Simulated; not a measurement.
BaO:

```
Ba O
1.0
     0.00000    2.75000    2.75000
     2.75000    0.00000    2.75000
     2.75000    2.75000    0.00000
Ba O
1 1
Direct
  0.00000 0.00000 0.00000
  0.50000 0.50000 0.50000
```

```yaml
Program: an electronic-structure code
Task: relaxation of cell and atoms
Functional: B3LYP
Potentials_or_basis: built-in PAW
Cutoff: "420 eV (not typed: the program's choice for these potentials)"
k_mesh: 4 × 4 × 4
Occupations: fermi-dirac, width 0.05 eV
Spin: no spin polarisation
```

At the start: volume 20.80 Å³/atom.

How do energy, volume and symmetry change on relaxing?

It ends after 6 steps and the volume is 21.94 Å³/atom (+5.5 %); space group Fm-3m (No. 225, to 0.05 Å).

The path:
```tsv
step	energy change (eV)	largest force (eV/Å)	volume (Å³)
1	0.0000	0.0000	41.59
2	-0.0232	0.0000	44.07
3	-0.0242	0.0000	43.80
4	-0.0297	0.0000	43.80
5	-0.0296	0.0000	43.89
6	-0.0300	0.0000	43.89
```

Final structure:
```xyz
2
Lattice="0.0000 2.7996 2.7996 2.7996 0.0000 2.7996 2.7996 2.7996 0.0000" Properties=species:S:1:pos:R:3 pbc="T T T"
Ba    0.0000    0.0000    0.0000
O     2.7996    2.7996    2.7996
```

Caveat: the k mesh is coarse (spacing up to 0.49 Å⁻¹), so the values aren't converged, least of all with exact exchange; the plane-wave basis is chosen anew once the cell has moved, so the energies of steps on either side of that aren't comparable; the PAW data sets come from PBE, with cores solved anew for the run's functional, which leaves a small shift of forces and pressure.

Cost: a run of the B3LYP cell relaxation behind this (2 atoms in its input) took 45 s of wall time on 2 threads of Arm Neoverse V1, with a peak memory of 0.65 GiB. The command was `dft run input.yaml --threads 2 --pin off --max-ram 5632MiB --backend cpu --events-out ev --progress --plain --runs-dir out`. The host was shared, so the time is rough. The program was a development build.
